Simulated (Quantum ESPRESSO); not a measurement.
MoW:

```
W Mo
1.0
     1.57928   -2.23430    0.00000
     1.57928    2.23430    0.00000
     0.00000    0.00000    4.48659
W Mo
1 1
Direct
  0.50000 0.50000 0.50000
  0.00000 0.00000 0.00000
```

The cell comes from a database or a generator and needn't be the stable form of this composition.

| Property | Result |
| --- | --- |
| Program | Quantum ESPRESSO 7.5 |
| Task | phonons |
| Functional | PBE |
| Potentials or basis | JTH 2.0 PBE |
| Cutoff | 707 eV |
| Density cutoff | 4245 eV |
| k mesh | 10 × 10 × 6 |
| Occupations | gaussian, width 0.136 eV |
| Spin | no spin polarisation |
| Mixing beta | 0.5 |
| Most SCF iterations | 120 |
| SCF threshold | 4e-10 Ry |

The cell and the atoms were relaxed first, to 15.99 Å³/atom (a = 2.748 Å, b = 2.748 Å, c = 4.488 Å, α = 90.00°, β = 90.00°, γ = 109.35°), and the response was taken there.

```
W Mo
1.0
     1.58891   -2.24188    0.00000
     1.58891    2.24188    0.00000
     0.00000    0.00000    4.48845
W Mo
1 1
Direct
  0.50000 0.50000 0.50000
  0.00000 0.00000 0.00000
```

Q: Where do the zone-centre optical modes lie?

A: B2u at 137 cm⁻¹ (IR); B3u at 168 cm⁻¹ (IR); B1u at 249 cm⁻¹ (IR).

Optical modes at Γ, degenerate ones joined:
| cm⁻¹ | components | symmetry | active in |
| --- | --- | --- | --- |
| 137 | 1 | B2u | IR |
| 168 | 1 | B3u | IR |
| 249 | 1 | B1u | IR |

Caveat: the mesh is thin for the phonons of a metal.

Run time: a run of the PBE phonon calculation behind this took 14 min of wall time on one thread of Intel Xeon 6975P-C (Granite Rapids). The host was shared with other jobs.
